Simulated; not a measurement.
## GdRh: the change of pressure and energy less free atoms with volume scale

All results are calculated. Periodic Kohn-Sham DFT of a crystal at fixed atoms, scaled to volume_scale times the given cell; pressure positive in compression, energy less spherical unpolarised free atoms, largest_vzz the field gradient of largest size among the nuclei.

The cell before it is scaled or strained (space group Pm-3m, No. 221):
```
GdRh
1.0
      3.4480     0.0000     0.0000
      0.0000     3.4480     0.0000
      0.0000     0.0000     3.4480
Gd Rh
1 1
Direct
  0.00000 0.00000 0.00000
  0.50000 0.50000 0.50000
```

Settings of every row: method all-electron LAPW; functional PBEsol; relativity scalar; k mesh 10x10x10; filling fermi-dirac; smearing width 0.03 eV; basis error target 0.5 meV/atom; nucleus gaussian.

Atom:
| element | start moment (bohr magneton) |
| --- | --- |
| Gd | 7 |
| Rh | 0 |

Limits: no spin-orbit coupling on heavy atoms; open f shell, the state may not be the lowest; the cell comes from a prototype or a list of computed structures and needn't be the stable phase; with one magnetic atom in the cell only parallel moments are possible.

| row | volume scale | V (Å³/atom) | pressure (GPa) | energy less free atoms (eV/atom) | cell moment (bohr magneton) |
| --- | --- | --- | --- | --- | --- |
| 1 | 0.95 | 19.471 | 1.636 | -12.0334 | 6.992 |
| 2 | 0.975 | 19.984 | -1.398 | -12.0337 | 6.992 |
| 3 | 1 | 20.495 | ? | ? | ? |
| 4 | 1.025 | 21.009 | -6.325 | -12.0083 | 6.987 |
| 5 | 1.05 | 21.521 | -8.327 | -11.9848 | 6.984 |

Question: what pressure and energy less free atoms should row 3 give?

Worked fit of pressure. Take u = (V_r/V)^(2/3) − 1 with V_r = 20.497 Å³ an atom, which is twice the finite (Eulerian) strain; such expansions in the strain, on which the Birch-Murnaghan equation of state is built, carry the rest volume and the bulk modulus. The shown rows have u = 0.03483, 0.01704, -0.01631, -0.03198. Least squares give pressure = −4.0349 + 147.807 × u + 428.55 × u² GPa; a straight line predicts inner rows, each left out in turn, worse (root mean square 0.28 against 0.016 GPa). The rows lie off it by 0.003, -0.006, 0.007, -0.004 (root mean square 0.0052 GPa). The withheld row has u = 7e-05, so the fit gives −4.0349 + 147.807 × (7e-05) + 428.55 × (7e-05)² = -4.025 GPa.

The calculation gave -4.028 GPa. The fit lies 0.003 GPa (0.03 % of the column's range) above it; its largest miss of a shown row is 0.007 GPa.

Worked fit of energy less free atoms. Take u = (V_r/V)^(2/3) − 1 with V_r = 20.497 Å³ an atom, which is twice the finite (Eulerian) strain; such expansions in the strain, on which the Birch-Murnaghan equation of state is built, carry the rest volume and the bulk modulus. The shown rows have u = 0.03483, 0.01704, -0.01631, -0.03198. Least squares give energy less free atoms = −12.02493 − 0.771 × u + 15.147 × u² eV/atom; a straight line predicts inner rows, each left out in turn, worse (root mean square 0.0098 against 6.9e-05 eV/atom). All shown rows lie on it to the printed digit. The withheld row has u = 7e-05, so the fit gives −12.02493 − 0.771 × (7e-05) + 15.147 × (7e-05)² = -12.0250 eV/atom.

The calculation gave -12.0249 eV/atom. The fit lies 0.0001 eV/atom (0.2 % of the column's range) below it, one unit of the last digit.

The other values of row 3: cell moment 6.99 bohr magneton.

Time and hardware: 5 timed runs behind this (inputs of 2 atoms) took 56 to 81 s of wall time each (median 62 s), on one thread (processor not recorded). The program was a development build.
